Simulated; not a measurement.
# ZrTiN2 (P4/mmm): a series of runs

The runs below take ZrTiN2 through band structure, single point, equation of state, with r2SCAN.

Everything below comes from runs of the program. Logs are shortened: lines on timing, memory, paths and dates and some standing lists are left out, and cuts for length are marked.

## Step 1: The crystal as given

The structure is tetragonal, space group P4/mmm (No. 123). The conventional cell has a = 3.159 Å, b = 3.159 Å, c = 4.460 Å, α = 90.00°, β = 90.00°, γ = 90.00°. Zr (site symmetry 4/mmm) has 6 N at 2.23 Å as nearest neighbours. Ti (site symmetry 4/mmm) is surrounded by 6 N at 2.23 Å. Around N (site symmetry 4/mmm) lie 2 Ti at 2.23 Å and 4 Zr at 2.23 Å. Around N (site symmetry 4/mmm) lie 2 Zr at 2.23 Å and 4 Ti at 2.23 Å.

The cell comes from a database or a generator and needn't be the stable form of this composition.

## Step 2: Band structure, r2SCAN

input.yaml

```yaml
crystal:
  lattice:
    - [3.158743, 0.0, 0.0]
    - [0.0, 3.158743, 0.0]
    - [0.0, 0.0, 4.459663]
  atoms:
    - { symbol: Zr, position: [0.0, 0.0, 0.0] }
    - { symbol: Ti, position: [0.5, 0.5, 0.5] }
    - { symbol: "N", position: [0.5, 0.5, 0.0] }
    - { symbol: "N", position: [0.0, 0.0, 0.5] }
hamiltonian:
  xc: r2scan
  pseudopotentials: { kind: paw }
kpoints:
  mp_grid: { grid: [8, 8, 6] }
  band_path:
    path:
      - [[0.0, 0.0, 0.0], [0.0, 0.5, 0.0], [0.5, 0.5, 0.0], [0.0, 0.0, 0.0], [0.0, 0.0, 0.5], [0.0, 0.5, 0.5], [0.5, 0.5, 0.5], [0.0, 0.0, 0.5]]
      - [[0.0, 0.5, 0.0], [0.0, 0.5, 0.5]]
      - [[0.5, 0.5, 0.0], [0.5, 0.5, 0.5]]
    npoints: 14
scf:
  occupations: { method: fermi_dirac, width: 0.05 }
  n_extra_bands: 10
output:
  forces: true
  stress: true
  eigenvalues: true
  fatbands: false
  write_density: true
  write_potential: true
  elf: true
  volumetric_format: npy
```

Potentials or basis: built-in PAW.

On the command line:

```console
> dft run input.yaml --threads 2 --pin off --max-ram 5632MiB --backend cpu --events-out ev --progress --plain --runs-dir out
```

The log of the run:

```text
Warning: RAYON_NUM_THREADS=2 ignored (pool sized by the plan → 2); use --threads N
scf.n_extra_bands = 10 over 17 filled bands (N_el = 34.0): the run solves 27 bands
Engine: dft, aarch64-unknown-linux-gnu
Pseudopotentials: kind: paw
Pseudopotential: Zr, paw, valence charge 12, recommended cutoff 500 eV (meta_gga), Zr.paw
Pseudopotential: Ti, paw, valence charge 12, recommended cutoff 500 eV (meta_gga), Ti.paw
Pseudopotential: N, paw, valence charge 5, recommended cutoff 500 eV (meta_gga), N.paw
Functional definition: r2SCAN
  parameter k0 = 0.174
  parameter k1 = 0.065
  parameter a1 = 4.9479
  exchange = r2scan_x(k0 = k0, k1 = k1, a1 = a1)
  correlation = r2scan_c
Crystal: 4 atoms, lattice volume = 44.497 Å³
Basis set: ecut = 500 eV, 1125 PW (Γ), exchange–correlation on 96×96×144 points (64 copies of the dense FFT grid, shifted against one another)
Bands: 27, of which v1, the nominal top of the filled ones, is band 17 counted from 1 (16 counted from 0)
Symmetry: 16 space group operations
Space group: P4/mmm (ITA 123), of the structure as read, at distance tolerance 3.5e-5 Å
k-points: 60 of 384
Non-local potential: Zr, projectors of the file, l = 0: 3, l = 1: 2, l = 2: 2, l = 3: 2
Non-local potential: Ti, projectors of the file, l = 0: 3, l = 1: 2, l = 2: 3, l = 3: 1
Non-local potential: N, projectors of the file, l = 0: 2, l = 1: 2, l = 2: 1
PAW form: soft (Blöchl's): semilocal exchange-correlation on the pseudo side does not see the compensation charge
PAW frozen core: Zr, regenerated for the run's functional (the file was generated under x = pbe(κ = 0.804, μ = 0.2195149727645171), c = pbe(β = 0.06672455060314922))
PAW frozen core: Ti, regenerated for the run's functional (the file was generated under x = pbe(κ = 0.804, μ = 0.2195149727645171), c = pbe(β = 0.06672455060314922))
PAW frozen core: N, regenerated for the run's functional (the file was generated under x = pbe(κ = 0.804, μ = 0.2195149727645171), c = pbe(β = 0.06672455060314922))
PAW one-centre angular grid: Zr, 590 points (default); XC on 160 Gauss nodes
PAW one-centre angular grid: Ti, 590 points (default); XC on 160 Gauss nodes
PAW one-centre angular grid: N, 302 points (default); XC on 160 Gauss nodes
Initial density: superposition of atomic densities (neutral atoms: chi_scale 0, normalization atom), corrected by the library's trained network
Initial wavefunctions: pseudopotential atomic-orbital guess
Functional: x = r2scan, c = r2scan; τ floored in thin density (d = 2e-4 eV/Å³)
SCF iter   1: F=—  HF=-7476.334621 eV  |F-HF|=—  |Δ(HF+E_count)|=         —  Δρ=1.89e-2  dr2=2.09e-1  dr2_τ=2.51e-1  ethr=1.77e-3  ⟨swp⟩=5.3  Hψ=6719  notcnv=0  defer=65
preconditioner: auto → Kerker (q_TF=auto, 2.609 Å⁻¹)  [metal: Δε(μ)=0.030 eV  Ē_g=11.161 eV  σ=0.050 eV  W_gap=0.15  n_scr=14 (ndim 8)  ℏωp=23.6 eV  f_vac=0.000  D(μ)=2.51/eV (n_scr^D=28)]
SCF iter   2: F=—  HF=-7476.464279 eV  |F-HF|=—  |Δ(HF+E_count)|=   1.30e-1  Δρ=8.12e-3  dr2=2.45e-2  dr2_τ=5.80e-3  ethr=6.16e-4  ⟨swp⟩=2.4  Hψ=3220  notcnv=0  defer=112
SCF iter   3: F=—  HF=-7476.463956 eV  |F-HF|=—  |Δ(HF+E_count)|=   3.23e-4  Δρ=4.56e-3  dr2=5.97e-3  dr2_τ=4.61e-4  ethr=7.22e-5  ⟨swp⟩=2.0  Hψ=1963  notcnv=0  defer=112
SCF iter   4: F=—  HF=-7476.464813 eV  |F-HF|=—  |Δ(HF+E_count)|=   8.58e-4  Δρ=8.98e-4  dr2=2.84e-4  dr2_τ=7.46e-5  ethr=1.76e-5  ⟨swp⟩=2.9  Hψ=2608  notcnv=0  defer=112
SCF iter   5: F=—  HF=-7476.464904 eV  |F-HF|=—  |Δ(HF+E_count)|=   9.06e-5  Δρ=2.94e-4  dr2=2.97e-5  dr2_τ=6.94e-6  ethr=8.34e-7  ⟨swp⟩=2.0  Hψ=2019  notcnv=0  defer=112
SCF iter   6: F=—  HF=-7476.464929 eV  |F-HF|=—  |Δ(HF+E_count)|=   2.55e-5  Δρ=9.99e-5  dr2=3.52e-6  dr2_τ=2.46e-7  ethr=8.74e-8  ⟨swp⟩=2.0  Hψ=2035  notcnv=0  defer=112
SCF iter   7: F=—  HF=-7476.464936 eV  |F-HF|=—  |Δ(HF+E_count)|=   6.99e-6  Δρ=2.48e-5  dr2=2.06e-7  dr2_τ=2.26e-8  ethr=1.03e-8  ⟨swp⟩=2.0  Hψ=2246  notcnv=0  defer=112
SCF iter   8: F=-7476.464937 eV  HF=-7476.464937 eV  |F-HF|=6.15e-9  |Δ(HF+E_count)|=   3.10e-7  Δρ=6.39e-6  dr2=1.99e-8  dr2_τ=1.37e-9  ethr=2.94e-10  ⟨swp⟩=12.9  Hψ=10032  notcnv=0
SCF 1 converged in 8 iterations: F = -7476.464937 eV  dr2 = 1.99e-8
NSCF: frozen V_eff on 129 k-points
SCF converged after 8 iterations
Free energy (F): -7476.464937 eV
Harris-Foulkes:  -7476.464937 eV  (|F-HF|=6.15e-9)
Internal energy: -7476.443647 eV  (E = F + TS)
E sigma→0 (E₀):  -7476.454292 eV
Entropy (-TS):   -0.021290 eV (-5.322 meV/atom)
Fermi energy:    16.964313 eV
--- Per-component energies (eV) ---
  E_band       = -162.352500
  E_kinetic    = 872.689982
  E_local      = -1466.639037  (includes V_loc(G=0)·N_el)
  E_nonlocal   = 172.878102
  E_hartree    = 521.739010
  E_xc         = -372.240371
  E_vxc        = -518.500849  (∫ρ·V_xc dr)
  E_paw        = -4283.568413  (= ΣΔE_a)
  E_vpaw       = -297.405245  (= ΣTr[D̂ρ^β])
  E_aug_tail   = 0.000143  (compensation charges beyond the density's cutoff)
  E_vtau       = 31.146611  (kinetic-family band-sum trace: ∫τ·v_τ [+ j·A + Jᵃ·Aᵃ] dr)
  E_ewald      = -2920.825735
  E_core_change = -0.477328  (= ΣΔE_core)
  E_smearing   = -0.021290  (= −TS)
  E_closure    = 0.000000  (closes the sum)
  Σ components = -7476.464937   (vs F -7476.464937, Δ=0.00e0)
--- Forces (eV/Å), atoms counted from 1 ---
  atom   1  Zr     0.00000000     0.00000000     0.00000000
  atom   2  Ti     0.00000000     0.00000000     0.00000000
  atom   3  N      0.00000000    -0.00000000     0.00000000
  atom   4  N      0.00000000     0.00000000     0.00000000
  max |Σ_I F_I| component: 5.52e-29 eV/Å
--- Stress (GPa, compression-positive) ---
       -4.832550       0.000000       0.000000
        0.000000      -4.832550       0.000000
        0.000000       0.000000      -4.278012
  P = ⅓ Tr σ = -4.6477 GPa (-46.477 kbar)
--- Band table (eV; the first three rows and the last of 60) ---
  k-point 0: bands = ["-43.4664", "-34.1717", "-18.6908", "-18.5932", "-18.5932", "-11.6684", "-11.3317", "-11.3317", "-0.5725", "0.2662", "11.5741", "13.5343", "13.5343", "13.8486", "14.3434", "14.3434", "14.4040", "16.4937", "16.4937", "16.5416", "17.7217", "17.8882", "20.1133", "20.4815", "20.4815", "21.0207", "21.7445"]
  k-point 1: bands = ["-43.4663", "-34.1717", "-18.6910", "-18.5928", "-18.5928", "-11.7006", "-11.3320", "-11.3320", "-0.4100", "0.3608", "11.2575", "13.2754", "13.4848", "13.4848", "13.9832", "14.0566", "14.0566", "16.3054", "16.9795", "16.9795", "17.7588", "18.6340", "20.0557", "20.5306", "20.5306", "21.4655", "22.1402"]
  k-point 2: bands = ["-43.4661", "-34.1718", "-18.6916", "-18.5921", "-18.5921", "-11.7638", "-11.3327", "-11.3327", "-0.0830", "0.5797", "10.7212", "11.6587", "13.3925", "13.3925", "13.6544", "13.6544", "14.3641", "15.7320", "17.8385", "17.8436", "17.8436", "19.3455", "19.9351", "20.5662", "20.5662", "21.8110", "23.5668"]
  k-point 59: bands = ["-43.4336", "-34.0363", "-18.7481", "-18.7481", "-18.6583", "-11.9320", "-11.9320", "-11.6271", "0.2770", "1.3366", "11.1033", "11.1033", "11.3558", "11.3585", "12.3544", "12.3544", "17.4783", "17.4783", "18.7184", "18.7184", "18.8816", "19.3422", "20.1702", "22.2245", "22.6254", "24.0105", "28.0557"]
```

Wall time 9.3 s (2 threads of Arm Neoverse V1, shared host); peak memory 0.48 GiB.

Results:

```yaml
Free_energy: -7476.4649 eV
Pressure: -4.6 GPa
Band_gap_on_the_k_mesh: none (metal or under the smearing width)
```

Stress tensor (GPa, compression positive):
```
-4.83  0.00  0.00
 0.00 -4.83  0.00
 0.00  0.00 -4.28
```

Levels at the corners of the path, in eV from the Fermi level:
| point | band 15 | band 16 | band 17 | band 18 | band 19 | band 20 | band 21 | band 22 |
| --- | --- | --- | --- | --- | --- | --- | --- | --- |
| Γ | -2.62 | -2.62 | -2.56 | -0.47 | -0.47 | -0.42 | 0.76 | 0.92 |
| X | -5.04 | -4.35 | 0.61 | 1.11 | 1.39 | 2.27 | 2.45 | 2.50 |
| M | -3.32 | -3.05 | -3.05 | -2.94 | 1.60 | 1.91 | 2.13 | 3.13 |
| Γ | -2.62 | -2.62 | -2.56 | -0.47 | -0.47 | -0.42 | 0.76 | 0.92 |
| Z | -3.47 | -3.47 | -2.18 | -1.74 | 0.92 | 1.32 | 1.32 | 2.62 |
| R | -5.39 | -5.38 | 1.34 | 1.49 | 1.65 | 3.51 | 3.70 | 3.76 |
| A | -4.61 | -4.61 | 0.51 | 0.51 | 1.75 | 1.75 | 1.92 | 2.38 |
| Z | -3.47 | -3.47 | -2.18 | -1.74 | 0.92 | 1.32 | 1.32 | 2.62 |
| X | -5.04 | -4.35 | 0.61 | 1.11 | 1.39 | 2.27 | 2.45 | 2.50 |
| R | -5.39 | -5.38 | 1.34 | 1.49 | 1.65 | 3.51 | 3.70 | 3.76 |
| M | -3.32 | -3.05 | -3.05 | -2.94 | 1.60 | 1.91 | 2.13 | 3.13 |
| A | -4.61 | -4.61 | 0.51 | 0.51 | 1.75 | 1.75 | 1.92 | 2.38 |

Caveat: the PAW data sets come from PBE, with cores solved anew for the run's functional, which leaves a small shift of forces and pressure.

(Continued in part 2 of 2.)
